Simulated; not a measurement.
Space group P6/mmm (No. 191). a = 6.577 Å, b = 6.577 Å, c = 3.990 Å, α = 90.00°, β = 90.00°, γ = 120.00°
```json
{"atom": "Tl", "site": "3f", "symmetry": "mmm", "x": "0.0000", "y": "0.5000", "z": "0.0000"}
{"atom": "Pt", "site": "1a", "symmetry": "6/mmm", "x": "0.0000", "y": "0.0000", "z": "0.0000"}
{"atom": "Pt", "site": "2d", "symmetry": "-6m2", "x": "0.6667", "y": "0.3333", "z": "0.5000"}
```

Equation of state of this TlPt structure (not necessarily the ground state), with shape and atoms relaxed at each volume where symmetry leaves them free. It has no gap at any of these volumes. The calculation used DFT PBE, scalar-relativistic, plane waves, PAW.

Settings: cutoff 420 eV, Γ-centred mesh 6×6×10 on the computed 6-atom cell, Gaussian smearing of 0.10 eV; no spin polarisation.

```json
{"V (Å³/atom)": "23.418", "E − E(largest V) (meV/atom)": "4.40", "P (GPa)": "3.46"}
{"V (Å³/atom)": "24.166", "E − E(largest V) (meV/atom)": "-6.51", "P (GPa)": "1.43"}
{"V (Å³/atom)": "24.913", "E − E(largest V) (meV/atom)": "-9.43", "P (GPa)": "0.00"}
{"V (Å³/atom)": "25.661", "E − E(largest V) (meV/atom)": "-7.20", "P (GPa)": "-0.94"}
{"V (Å³/atom)": "26.408", "E − E(largest V) (meV/atom)": "0.00", "P (GPa)": "-2.01"}
```

Problem. Fit a third-order Birch–Murnaghan equation to E(V).

Solution. V0 = 24.92 Å³/atom, B0 = 41 GPa, B0' = 7.7.

Spin-orbit coupling is left out, which matters for the bands of heavy elements.

Wall-clock times with 6 atoms in the input, where recorded: PBE fixed-volume relaxation (4 runs), 32 to 40 s each on 2 threads of virtual AMD Turin (Zen 5); PBE cell relaxation, 1.9 min on 2 threads of Arm Neoverse N1. The times give a sense of scale, and aren't a controlled comparison. The hosts were shared, and the program was a development build.
